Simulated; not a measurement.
Lu2CCl2 (R-3m) from a database of computed structures, relaxed with r2SCAN+rVV10. It is trigonal, R-3m (No. 166); a = 3.578 Å, c = 27.101 Å in the conventional setting, 20.03 Å³ an atom. Lu is surrounded by 3 C at 2.43 Å and 3 Cl at 2.69 Å; C is surrounded by 6 Lu at 2.43 Å; Cl is surrounded by 3 Lu at 2.69 Å.

The axes x, y and z are those of this cell:
```xyz
5
Lattice="1.7888 1.0328 9.0336 -1.7888 1.0328 9.0336 0.0000 -2.0655 9.0336" Properties=species:S:1:pos:R:3 pbc="T T T"
Lu    0.0000    0.0000    3.2274
Lu    0.0000    0.0000   23.8735
C     0.0000    0.0000   13.5505
Cl    0.0000    0.0000   19.5741
Cl    0.0000    0.0000    7.5268
```

Unstrained: PBE gives an indirect gap of 0.887 eV, from Γ to L; the least direct gap is 1.017 eV at L. With r2SCAN the valence top lies at Γ and the conduction bottom at L, 1.189 eV higher; the smallest vertical gap, at L, is 1.334 eV. HSE06 gives an indirect gap of 1.700 eV, from Γ to L; the least direct gap is 1.853 eV at L. Meshes: PBE 8×8×8, r2SCAN 8×8×8, HSE06 6×6×6. Strains are changes of length per length, and xy shears are angles. After each strain the atoms were relaxed again with r2SCAN+rVV10 in this cell and within any symmetry left, so distortions that break it or need a larger cell weren't tested; points keep the names that they have in the unstrained zone. Spin-unpolarised throughout; all numbers are computed.

Question: Estimate what xy shear, engineering strain (angle) +4.47 % does to the gap.

Answer: PBE: the gap goes from 0.887 to 0.742 eV (-0.145 eV); with r2SCAN the top three valence levels at Γ, grouped 2+1 from the top over 845 meV, become 1+1+1 over 984 meV. r2SCAN: the gap goes from 1.189 to 1.039 eV (-0.150 eV).

Question: Estimate what biaxial +0.45 % in x and y, z held does to the gap.

Answer: PBE: the gap goes from 0.887 to 0.919 eV (+0.032 eV); with r2SCAN the top three valence levels at Γ, grouped 2+1 from the top over 845 meV, become 2+1 over 813 meV. r2SCAN: the gap goes from 1.189 to 1.223 eV (+0.034 eV). HSE06: the gap goes from 1.700 to 1.733 eV (+0.033 eV).

Question: Apply isotropic -0.85 % on every length. How far does the gap move, against the unstrained cell?

Answer: PBE: the gap goes from 0.887 to 0.823 eV (-0.064 eV); with r2SCAN the top three valence levels at Γ, grouped 2+1 from the top over 845 meV, become 2+1 over 878 meV. r2SCAN: the gap goes from 1.189 to 1.123 eV (-0.066 eV). HSE06: the gap goes from 1.700 to 1.635 eV (-0.065 eV).

Spin-orbit coupling is left out.

The splittings at Γ are without spin-orbit coupling, which regroups them where it is of like size.

Wall-clock times with 5 atoms in the input: PBE single point (4 runs), 5.3 to 20 s each; r2SCAN single point (4 runs), 11 to 39 s each; HSE06 single point (3 runs), 4.6 to 5.1 min each. They ran on 4 threads of Arm Neoverse V1. Launch command: `dft run input.yaml --threads 4 --pin off --max-ram 4608MiB --backend cpu --events-out ev --progress --plain --runs-dir out`. The times give a sense of scale, and aren't a controlled comparison. The hosts were shared, and the program was a development build.
